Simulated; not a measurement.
Si3N4 with oxygen replacing N: do the settings matter for the field gradients?

This input was run with an electronic-structure code:

```yaml
crystal:
  lattice:
    - [7.7522441986, 0.0, 0.0]
    - [-3.8761220993, 6.7136404124, 0.0]
    - [0.0, 0.0, 11.2377039182]
  atoms:
    - { symbol: Si, position: [0.08183856, 0.56959356, 0.09819859] }
    - { symbol: Si, position: [0.08183856, 0.56959356, 0.59819859] }
    - { symbol: Si, position: [0.487755, 0.91816144, 0.09819859] }
    - { symbol: Si, position: [0.487755, 0.91816144, 0.59819859] }
    - { symbol: Si, position: [0.91376937, 0.16718716, 0.494239635] }
    - { symbol: Si, position: [0.91376937, 0.16718716, 0.994239635] }
    - { symbol: Si, position: [0.56959356, 0.08183856, 0.34819859] }
    - { symbol: Si, position: [0.56959356, 0.08183856, 0.84819859] }
    - { symbol: Si, position: [0.08623063, 0.25341779, 0.244239635] }
    - { symbol: Si, position: [0.08623063, 0.25341779, 0.744239635] }
    - { symbol: Si, position: [0.16718716, 0.91376937, 0.244239635] }
    - { symbol: Si, position: [0.16718716, 0.91376937, 0.744239635] }
    - { symbol: Si, position: [0.43040644, 0.512245, 0.09819859] }
    - { symbol: Si, position: [0.43040644, 0.512245, 0.59819859] }
    - { symbol: Si, position: [0.74658221, 0.83281284, 0.244239635] }
    - { symbol: Si, position: [0.74658221, 0.83281284, 0.744239635] }
    - { symbol: Si, position: [0.91816144, 0.487755, 0.34819859] }
    - { symbol: Si, position: [0.91816144, 0.487755, 0.84819859] }
    - { symbol: Si, position: [0.512245, 0.43040644, 0.34819859] }
    - { symbol: Si, position: [0.512245, 0.43040644, 0.84819859] }
    - { symbol: Si, position: [0.83281284, 0.74658221, 0.494239635] }
    - { symbol: Si, position: [0.83281284, 0.74658221, 0.994239635] }
    - { symbol: Si, position: [0.25341779, 0.08623063, 0.494239635] }
    - { symbol: Si, position: [0.25341779, 0.08623063, 0.994239635] }
    - { symbol: "N", position: [0.34445222, 0.39000089, 0.23453444] }
    - { symbol: "N", position: [0.34445222, 0.39000089, 0.73453444] }
    - { symbol: "N", position: [0.04554867, 0.65554778, 0.23453444] }
    - { symbol: "N", position: [0.04554867, 0.65554778, 0.73453444] }
    - { symbol: "N", position: [0.39000089, 0.34445222, 0.48453444] }
    - { symbol: "N", position: [0.39000089, 0.34445222, 0.98453444] }
    - { symbol: "N", position: [0.60999911, 0.95445133, 0.23453444] }
    - { symbol: "N", position: [0.60999911, 0.95445133, 0.73453444] }
    - { symbol: "N", position: [0.0, 0.0, 0.494504035] }
    - { symbol: "N", position: [0.0, 0.0, 0.994504035] }
    - { symbol: "N", position: [0.99637858, 0.31473305, 0.367422725] }
    - { symbol: "N", position: [0.99637858, 0.31473305, 0.867422725] }
    - { symbol: "N", position: [0.0, 0.0, 0.244504035] }
    - { symbol: "N", position: [0.0, 0.0, 0.744504035] }
    - { symbol: O, position: [0.6666666667, 0.3333333333, 0.320373635] }
    - { symbol: "N", position: [0.6666666667, 0.3333333333, 0.820373635] }
    - { symbol: "N", position: [0.68164553, 0.68526695, 0.117422725] }
    - { symbol: "N", position: [0.68164553, 0.68526695, 0.617422725] }
    - { symbol: "N", position: [0.65554778, 0.04554867, 0.48453444] }
    - { symbol: "N", position: [0.65554778, 0.04554867, 0.98453444] }
    - { symbol: "N", position: [0.95445133, 0.60999911, 0.48453444] }
    - { symbol: "N", position: [0.95445133, 0.60999911, 0.98453444] }
    - { symbol: "N", position: [0.3333333333, 0.6666666667, 0.070373635] }
    - { symbol: "N", position: [0.3333333333, 0.6666666667, 0.570373635] }
    - { symbol: "N", position: [0.00362142, 0.31835447, 0.117422725] }
    - { symbol: "N", position: [0.00362142, 0.31835447, 0.617422725] }
    - { symbol: "N", position: [0.31835447, 0.00362142, 0.367422725] }
    - { symbol: "N", position: [0.31835447, 0.00362142, 0.867422725] }
    - { symbol: "N", position: [0.68526695, 0.68164553, 0.367422725] }
    - { symbol: "N", position: [0.68526695, 0.68164553, 0.867422725] }
    - { symbol: "N", position: [0.31473305, 0.99637858, 0.117422725] }
    - { symbol: "N", position: [0.31473305, 0.99637858, 0.617422725] }
total_charge: 1
kpoints:
  mp_grid: { grid: [3, 3, 2] }
scf:
  occupations: { method: fermi_dirac, width: 0.01 }
hamiltonian:
  xc: pbesol
  pseudopotentials: { kind: paw }
output:
  forces: true
  stress: true
  populations: true
  efg:
    quadrupole_moments_barn: { "N": 0.02044, O: -0.02558 }
    contact_densities: true
```

It converged. Of its output the block on the nuclei alone is shown, without the SCF iterations, energies, forces and stress (one atom of each set, the first 14 sets):

```
--- PAW observables at the nuclei: V_zz in 10²¹ V/m², potentials from the cell's mean, atoms counted from 1 ---
  atom   1  Si V_zz =    -1.811543   η = 0.8250   by run symmetry: allowed
            electrostatic potential = -1359.927997 V   contact ρ = 12755.119943 e/Å³
  atom   2  Si V_zz =    -1.348946   η = 0.8579   by run symmetry: allowed
            electrostatic potential = -1359.938463 V   contact ρ = 12755.105003 e/Å³
  atom   5  Si V_zz =    +1.285748   η = 0.6745   by run symmetry: allowed
            electrostatic potential = -1359.693930 V   contact ρ = 12754.900886 e/Å³
  atom   6  Si V_zz =    +0.705625   η = 0.6224   by run symmetry: allowed
            electrostatic potential = -1360.078842 V   contact ρ = 12754.852445 e/Å³
  atom   7  Si V_zz =    +4.170559   η = 0.3645   by run symmetry: allowed
            electrostatic potential = -1358.484356 V   contact ρ = 12755.174178 e/Å³
  atom   8  Si V_zz =    -1.524032   η = 0.8575   by run symmetry: allowed
            electrostatic potential = -1360.212380 V   contact ρ = 12755.084119 e/Å³
  atom   9  Si V_zz =    +0.685711   η = 0.5566   by run symmetry: allowed
            electrostatic potential = -1359.611378 V   contact ρ = 12754.876568 e/Å³
  atom  10  Si V_zz =    +1.099743   η = 0.4924   by run symmetry: allowed
            electrostatic potential = -1360.133423 V   contact ρ = 12754.851451 e/Å³
  atom  25  N  V_zz =    -4.405951   η = 0.3751   by run symmetry: allowed   C_q = -2.1776 MHz
            electrostatic potential = -515.134534 V   contact ρ = 1401.863281 e/Å³
  atom  26  N  V_zz =    -4.358183   η = 0.1159   by run symmetry: allowed   C_q = -2.1540 MHz
            electrostatic potential = -515.818620 V   contact ρ = 1401.807321 e/Å³
  atom  29  N  V_zz =    -4.282053   η = 0.2479   by run symmetry: allowed   C_q = -2.1163 MHz
            electrostatic potential = -515.161982 V   contact ρ = 1401.906622 e/Å³
  atom  30  N  V_zz =    -4.312325   η = 0.1426   by run symmetry: allowed   C_q = -2.1313 MHz
            electrostatic potential = -515.779582 V   contact ρ = 1401.810700 e/Å³
  atom  33  N  V_zz =    -5.389496   η = 0.0000   by run symmetry: allowed   C_q = -2.6637 MHz
            electrostatic potential = -515.571695 V   contact ρ = 1401.620534 e/Å³
  atom  34  N  V_zz =    -5.213879   η = 0.0000   by run symmetry: allowed   C_q = -2.5769 MHz
            electrostatic potential = -515.929321 V   contact ρ = 1401.642995 e/Å³
```

Q: Can these gradients be trusted, and how do they compare with a run on standard settings?

A: As results of these settings, within the limits told below. Against the standard input the change is `hamiltonian.xc`: pbe → pbesol. A site carries the number of its first atom; V_zz in 10²¹ V/m².

```json
{"site": "Si2", "atom": "2", "V_zz standard": "-1.37", "η standard": "0.85", "V_zz here": "-1.35", "η here": "0.86"}
{"site": "Si5", "atom": "5", "V_zz standard": "1.30", "η standard": "0.68", "V_zz here": "1.29", "η here": "0.67"}
{"site": "Si7", "atom": "7", "V_zz standard": "4.21", "η standard": "0.37", "V_zz here": "4.17", "η here": "0.36"}
{"site": "Si9", "atom": "9", "V_zz standard": "0.69", "η standard": "0.57", "V_zz here": "0.69", "η here": "0.56"}
{"site": "Si10", "atom": "10", "V_zz standard": "1.11", "η standard": "0.50", "V_zz here": "1.10", "η here": "0.49"}
{"site": "N33", "atom": "33", "V_zz standard": "-5.60", "η standard": "0.00", "V_zz here": "-5.39", "η here": "0.00"}
{"site": "N34", "atom": "34", "V_zz standard": "-5.42", "η standard": "0.00", "V_zz here": "-5.21", "η here": "0.00"}
{"site": "N35", "atom": "35", "V_zz standard": "-4.11", "η standard": "0.13", "V_zz here": "-3.93", "η here": "0.14"}
{"site": "N37", "atom": "37", "V_zz standard": "-5.62", "η standard": "0.00", "V_zz here": "-5.41", "η here": "0.00"}
{"site": "N38", "atom": "38", "V_zz standard": "-5.40", "η standard": "0.00", "V_zz here": "-5.19", "η here": "0.00"}
{"site": "O", "atom": "39", "V_zz standard": "-8.39", "η standard": "0.00", "V_zz here": "-8.23", "η here": "0.00"}
{"site": "N40", "atom": "40", "V_zz standard": "-3.73", "η standard": "0.00", "V_zz here": "-3.54", "η here": "0.00"}
```

The largest change of V_zz is on N33, from -5.60 to -5.39. In per cent, |V_zz| changes by -1 to 0 on Si, -5 to -4 on N, -2 on O (all sites that start above 0.5). The table leaves out 12 of the 24 sites, with |V_zz| up to 4.61; their tensors move by 0.21 at most along any direction. The statements above cover all sites. SCF iterations: 9 and 9.

On the reference run: The defect repeats with the cell of 56 atoms, so it feels its images: sites between two images don't show the values beside a lone defect, and zeros or small values of η there can come from the images' arrangement. N and Si carry a gradient in the pure host already, so the values there aren't the defect's effect alone. A uniform background compensates the cell's charge. The cell keeps the host's lattice, where the PBE pressure is 6 GPa (in a charged cell this depends on the convention for the mean potential). The neighbours have not yet relaxed around the defect (largest force 2.9 eV/Å), so a real crystal will differ.

Run times: of two timed runs behind this (inputs of 56 atoms), the shorter took 2.5 min of wall time and the longer 2.6 min, on one thread of Arm Neoverse V1. Launch command: `dft run input.yaml --threads 1 --pin off --max-ram 3072MiB --backend cpu --events-out ev --progress --plain --runs-dir out`. The machines were shared, so the times are rough. The program was a development build.
